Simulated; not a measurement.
CaZn2P2 (started from an entry of an open crystallographic database), relaxed with r2SCAN. The symmetry is P-3m1 (No. 164, trigonal); conventional cell a = 4.014 Å, c = 6.811 Å, 19.01 Å³ an atom. Around Ca lie 6 P at 2.93 Å; around Zn lie 4 P at 2.42–2.52 Å; around P lie 4 Zn at 2.42–2.52 Å and 3 Ca at 2.93 Å.

The axes x, y and z are those of this cell:
```xyz
5
Lattice="4.0137 0.0000 0.0000 -2.0069 3.4760 0.0000 0.0000 0.0000 6.8113" Properties=species:S:1:pos:R:3 pbc="T T T"
Ca    0.0000    0.0000    0.0000
Zn    0.0000    2.3173    4.3125
Zn    2.0069    1.1587    2.4988
P     0.0000    2.3173    1.7942
P     2.0069    1.1587    5.0171
```

Unstrained: With PBE the valence top lies at Γ and the conduction bottom at M, 0.837 eV higher; the smallest vertical gap, at Γ, is 1.045 eV. With r2SCAN the valence top lies at Γ and the conduction bottom at M, 1.116 eV higher; the smallest vertical gap, at Γ, is 1.428 eV. The HSE06 gap is indirect, 1.520 eV (Γ to M), below the direct gap of 1.935 eV at Γ. Meshes: PBE 12×12×4, r2SCAN 12×12×4, HSE06 6×6×2. Strains are changes of length per length, and xy shears are angles. After each strain the atoms were relaxed again with r2SCAN in this cell and within any symmetry left, so distortions that break it or need a larger cell weren't tested; points keep the names that they have in the unstrained zone. No spin polarisation and no zero-point or thermal motion.

(1) Estimate what uniaxial -5.62 % along y, other directions held does to the gap.

(2) For epitaxial +3.54 % in the xy plane, how far does the free direction move, and what happens to the gap?

(3) Apply xy shear, engineering strain (angle) -0.81 %. How far does the gap move, against the unstrained cell?

(4) Order the strained cells by their HSE06 gap, smallest first.
A. xy shear, engineering strain (angle) -0.81 %
B. epitaxial +3.54 % in the xy plane
C. uniaxial -5.62 % along y, other directions held

Answers

(1) PBE: the gap goes from 0.837 to 0.282 eV (-0.555 eV); the M points, equivalent before, split by 576 meV, and the conduction bottom lies at those like (0, 1/2, 0); with r2SCAN the top three valence levels at Γ, grouped 2+1 from the top over 102 meV, become 1+1+1 over 479 meV. r2SCAN: the gap goes from 1.116 to 0.529 eV (-0.587 eV); the M points, equivalent before, split by 604 meV, and the conduction bottom lies at those like (0, 1/2, 0). HSE06: the gap goes from 1.520 to 0.928 eV (-0.592 eV); the M points, equivalent before, split by 610 meV, and the conduction bottom lies at those like (0, 1/2, 0). The r2SCAN energy rises by 32.9 meV an atom.

(2) The normal strain at zero normal stress is -1.83 %, 0.52 of the in-plane strain with the sign turned. PBE: the gap goes from 0.837 to 0.556 eV (-0.281 eV); the edges go from Γ → M to Γ → Γ–A (0.28); with r2SCAN the top three valence levels at Γ, grouped 2+1 from the top over 102 meV, become 1+2 over 102 meV. r2SCAN: the gap goes from 1.116 to 0.885 eV (-0.231 eV); the edges go from Γ → M to Γ → Γ–A (0.28). HSE06: the gap goes from 1.520 to 1.334 eV (-0.186 eV).

(3) PBE: the gap goes from 0.837 to 0.770 eV (-0.067 eV); with r2SCAN the top three valence levels at Γ, grouped 2+1 from the top over 102 meV, become 1+1+1 over 125 meV. r2SCAN: the gap goes from 1.116 to 1.045 eV (-0.071 eV). HSE06: the gap goes from 1.520 to 1.449 eV (-0.071 eV). The r2SCAN energy rises by 0.2 meV an atom.

(4) C (0.93 eV), B (1.33 eV), A (1.45 eV).

Where an edge lies off the special points, it is a point of the mesh or the k point where a search put PBE's edge or least direct gap, reused for the other functionals, whose own edges may lie a little apart.

The meshes of the hybrids are coarse, so their gaps aren't converged to the digits shown.

The splittings at Γ are without spin-orbit coupling, which regroups them where it is of like size.

Wall times with 5 atoms in the input: PBE single point (4 runs), 4 to 15 s each; r2SCAN single point (4 runs), 11 to 40 s each; HSE06 single point (4 runs), 63 to 95 s each. They ran on 4 threads of Arm Neoverse V1. Launch command: `dft run input.yaml --threads 4 --pin off --max-ram 4608MiB --backend cpu --events-out ev --progress --plain --runs-dir out`. This isn't a like-for-like benchmark. The hosts were shared, and the program was a development build.
